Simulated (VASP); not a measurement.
# HBr (Cm) in VASP: further runs, part 2 of 2

VASP 6.6.1.

### 3 Single point, PBEsol (atom 3 (Br) moved by (-0.450, +0.000) A along y and z)

File INCAR:

```
ALGO = Normal
EDIFF = 1E-6
ENCUT = 520
GGA = PS
ISIF = 2
ISMEAR = 0
LASPH = T
LCHARG = F
LREAL = F
LWAVE = F
NBANDS = 16
NELM = 100
PREC = Accurate
SIGMA = 0.05
```

File KPOINTS:

```
k-points
0
Gamma
  6 6 4
```

File POSCAR:

```
HBr
1.0
    3.0600000000     -2.7200000000      0.0000000000
    3.0600000000      2.7200000000      0.0000000000
    0.0000000000      0.0000000000      5.6140000000
H Br
2 2
Direct
    0.9250000000      0.0750000000      0.8210000000
    0.0750000000      0.9250000000      0.3210000000
    0.8327205882      0.1672794118      0.0000000000
    0.2500000000      0.7500000000      0.5000000000
```

Potentials or basis: VASP PAW PBE potentials, release 64 (H, Br).

Run with:

```sh
$ cat potpaw_PBE.64/H/POTCAR potpaw_PBE.64/Br/POTCAR > POTCAR
$ mpirun -np 1 vasp_std > vasp.out
```

Wall time 34 s (1 thread of Intel Xeon Platinum 8488C (Sapphire Rapids), shared host); peak memory 0.21 GiB.

The run converged. Its results:

| Quantity | Value |
| --- | --- |
| Free energy | -8.9437 eV |
| Pressure | 13.2 GPa |
| Largest force | 16.977 eV/Å |
| Band gap on the k mesh | 5.09 eV, direct |

Forces on the atoms (eV/Å):
```
H     0.000  -7.682 -14.943
H     0.000   1.088  -1.368
Br    0.000   8.051  14.947
Br    0.000  -1.457   1.364
```

Stress tensor (GPa, compression positive):
```
 0.12  0.00  0.00
 0.00  9.81 10.71
 0.00 10.71 29.54
```

Levels at points of the mesh, in eV from the valence-band top:
```
           k point  band 6  band 7  band 8  band 9  band 10  band 11
(0.00, 0.00, 0.00)   -0.50   -0.38    0.00    5.09     6.61     7.71
(0.50, 0.00, 0.00)   -1.04   -0.51   -0.21    7.17     8.17     8.26
(0.50, 0.50, 0.00)   -1.20   -0.69   -0.57    5.73     6.96     7.44
(0.00, 0.00, 0.50)   -0.57   -0.42   -0.07    6.40     7.32     7.95
(0.50, 0.00, 0.50)   -0.86   -0.46   -0.10    6.09     7.14     8.34
(0.50, 0.50, 0.50)   -1.26   -1.18   -0.72    6.44     7.70     8.70
```

Caveat: the PAW data sets were made with another functional, which shifts forces and pressure a little.

### 4 Single point, PBEsol (atom 3 (Br) moved by (+0.450, +0.450) A along y and z)

File INCAR:

```
SYSTEM = HBr
  PREC = Accurate
  ENCUT = 520
  EDIFF = 1E-7
  ISMEAR = 0
  SIGMA = 0.05
  LREAL = .False.
  LASPH = .True.
  NELM = 100
  ALGO = Fast
  ISIF = 2
  LWAVE = .False.
  LCHARG = .False.
  GGA = PS
  NBANDS = 16
```

File KPOINTS:

```
regular mesh
0
Gamma
  6 6 4
  0 0 0
```

Edit POSCAR of step 3 so:

```diff
@@ -10,3 +10,3 @@
     0.0750000000      0.9250000000      0.3210000000
-    0.8327205882      0.1672794118      0.0000000000
+    0.6672794118      0.3327205882      0.0801567510
     0.2500000000      0.7500000000      0.5000000000
```

Potentials or basis: VASP PAW PBE potentials, release 64 (H, Br).

Run with:

```sh
$ cat potpaw_PBE.64/H/POTCAR potpaw_PBE.64/Br/POTCAR > POTCAR
$ mpirun -np 1 vasp_std > vasp.out
```

OUTCAR:

```text
SYSTEM = HBr
   PREC = Accurate
   ENCUT = 520
   EDIFF = 1E-7
   ISMEAR = 0
   LREAL = .False.
   LASPH = .True.
   NELM = 100
   ISIF = 2
   GGA = PS

 ion  position               nearest neighbor table
   1  0.925  0.075  0.821-
   2  0.075  0.925  0.321-   4 1.38
   3  0.667  0.333  0.080-
   4  0.250  0.750  0.500-   2 1.38

  LATTYP: Found a base centered orthorhombic cell.
 ALAT       =     5.4400000000
 B/A-ratio  =     1.1250000000
 C/A-ratio  =     1.0319852941

  Lattice vectors:

 A1 = (  -3.0600000000,  -2.7200000000,   0.0000000000)
 A2 = (   3.0600000000,  -2.7200000000,   0.0000000000)
 A3 = (   0.0000000000,   0.0000000000,   5.6140000000)

Analysis of symmetry for initial positions (statically):
=====================================================================
 Subroutine PRICEL returns:
 Original cell was already a primitive cell.

 Routine SETGRP: Setting up the symmetry group for a
 base centered orthorhombic supercell.

 Subroutine GETGRP returns: Found  2 space group operations
 (whereof  2 operations were pure point group operations)
 out of a pool of  8 trial point group operations.

The static configuration has the point symmetry C_1h.

Analysis of symmetry for dynamics (positions and initial velocities):
=====================================================================
 Subroutine PRICEL returns:
 Original cell was already a primitive cell.

 Routine SETGRP: Setting up the symmetry group for a
 base centered orthorhombic supercell.

 Subroutine GETGRP returns: Found  2 space group operations
 (whereof  2 operations were pure point group operations)
 out of a pool of  8 trial point group operations.

The dynamic configuration has the point symmetry C_1h.

 Subroutine INISYM returns: Found  2 space group operations
 (whereof  2 operations are pure point group operations),
 and found     1 'primitive' translations

----------------------------------------------------------------------------------------

                                     Primitive cell
[... 115 lines left out ...]
     AMIX_MAG =   1.60;   BMIX_MAG =  1.00
  volume/ion in A,a.u.               =      23.36       157.66
  Fermi-wavevector in a.u.,A,eV,Ry     =   0.909042  1.717840 11.243273  0.826357
  Thomas-Fermi vector in A             =   2.033040
   LORBIT       =      0    0 simple, 1 ext, 2 COOP (PROOUT), +10 PAW based schemes
   GGA     = PS    functional components
   LHFCALC =     F    Hartree Fock is set to
   AEXX    =    0.0000 exact exchange contribution
   IVDW    =     0    specifies the selected vdW correction
   LEPSILON=     F    determine dielectric tensor
   LRPA    =     F    only Hartree local field effects (RPA)
 non-spin polarized calculation
 RMM-DIIS sequential band-by-band and
 Gauss-broadening in eV      SIGMA  =   0.05
  energy-cutoff  :      520.00
  volume of cell :       93.45
 maximum number of plane-waves:      2534
   NGX = 15   NGY = 15   NGZ = 21

 number of electron      15.9999998 magnetization

 Free energy of the ion-electron system (eV)
  ---------------------------------------------------
  ext. energy  EPLUGINS =         0.00000000
  ---------------------------------------------------
  free energy    TOTEN  =        -9.70017808 eV

  energy without entropy =       -9.70017808  energy(sigma->0) =       -9.70017808

 E-fermi :  -1.5279     XC(G=0):  -7.4327

 val. band max:       -1.7539256037   @ k =   0.0000   0.0000   0.0000
 cond. band min:       0.0966095013   @ k =   0.5000   0.5000   0.0000
 fundamental gap:      1.8505351050
 Fermi energy:        -1.5278736297

 k-point     1 :       0.0000    0.0000    0.0000
  band No.  band energies     occupation
      1     -16.5390      2.00000
      2     -14.8146      2.00000
      3      -6.7825      2.00000
      4      -5.0716      2.00000
      5      -2.7007      2.00000
      6      -2.3457      2.00000
[... 433 lines left out ...]
      3      -6.8877      2.00000
      4      -4.8545      2.00000
      5      -3.7258      2.00000
      6      -3.2807      2.00000
[... 8 lines left out ...]
     15       8.9563      0.00000
     16       9.5569      0.00000

 [... further k-points ...]
[... 5 lines left out ...]
  --------------------------------------------------------------------------------------
  -------------------------------------------------------------------------------------
  Total        0.1540284     -2.6747385     -2.7252436      0.0000000     -4.8755808      0.0000000
  in kB        2.6406981    -45.8563175    -46.7221877      0.0000000    -83.5880527      0.0000000
  external PRESSURE =     -29.9792691 kB  Pullay stress =       0.0000000 kB

 VOLUME and BASIS-vectors are now :
 -----------------------------------------------------------------------------
  energy-cutoff  :      520.00
  volume of cell :       93.45
      direct lattice vectors                 reciprocal lattice vectors
     3.060000000 -2.720000000  0.000000000     0.163398693 -0.183823529  0.000000000
     3.060000000  2.720000000  0.000000000     0.163398693  0.183823529  0.000000000
     0.000000000  0.000000000  5.614000000     0.000000000  0.000000000  0.178126113

 POSITION                                       TOTAL-FORCE (eV/Angst)
 -----------------------------------------------------------------------------------
      3.06000     -2.31200      4.60909         0.000000      1.707196      1.770669
      3.06000      2.31200      1.80209         0.000000      1.408902     -1.349485
      3.06000     -0.91000      0.45000         0.000000     -2.257209     -2.279420
      3.06000      1.36000      2.80700         0.000000     -0.858888      1.858235
 -----------------------------------------------------------------------------------
    total drift:                               -0.000000      0.000056     -0.000617

  FREE ENERGIE OF THE ION-ELECTRON SYSTEM (eV)
  ---------------------------------------------------
  free  energy   TOTEN  =        -9.7001780781 eV

  energy  without entropy=       -9.7001780781  energy(sigma->0) =       -9.70017808
```

stdout:

```text
POSCAR found type information on POSCAR H Br
 POSCAR found :  2 types and       4 ions
 scaLAPACK will be used
 -----------------------------------------------------------------------------
|                                                                             |
|                                                                             |
|     You enforced a specific xc type in the INCAR file but a different       |
|     I HOPE YOU KNOW WHAT YOU ARE DOING!                                     |
|                                                                             |
 -----------------------------------------------------------------------------

 LDA part: xc-table for (Slater+PW92), standard interpolation
 POSCAR, INCAR and KPOINTS ok, starting setup
 FFT: planning ... GRIDC
 FFT: planning ... GRID_SOFT
 FFT: planning ... GRID
 WAVECAR not read
 entering main loop
```

Run time: 37 s. Hardware: 1 thread of Intel Xeon Platinum 8488C (Sapphire Rapids), shared host; peak memory 0.21 GiB.

Results:

- Free energy: -9.7002 eV
- Pressure: -3.0 GPa
- Largest force: 3.208 eV/Å
- Band gap on the k mesh: 1.85 eV, indirect (least direct gap 1.97 eV)

Forces in eV/Å, atoms in the order of the input:
```
H    0.000  1.707  1.771
H    0.000  1.409 -1.349
Br   0.000 -2.257 -2.279
Br   0.000 -0.859  1.858
```

Stress tensor (GPa, compression positive):
```
 0.26  0.00  0.00
 0.00 -4.59 -8.36
 0.00 -8.36 -4.67
```

Caveat: the PAW data sets were made with another functional, which shifts forces and pressure a little.

### 5 Summary

```tsv
cell	gap on the mesh (eV)	pressure (GPa)	largest force (eV/Å)
atom 3 (Br) moved by (+0.000, +0.450) A along y and z	3.16	-1.4	3.01
atom 3 (Br) moved by (-0.450, +0.000) A along y and z	5.09	13.2	16.98
atom 3 (Br) moved by (+0.450, +0.450) A along y and z	1.85	-3.0	3.21
```

Alike in all rows: task single point; level PBEsol; potentials or basis VASP PAW PBE potentials, release 64 (H, Br); no spin polarisation; k mesh 6 × 6 × 4; cutoff (eV) 520; smearing gaussian 0.05 eV.

Caveats: the PAW data sets were made with another functional, which shifts forces and pressure a little.

Absolute energies hang on the potentials; compare differences alone.
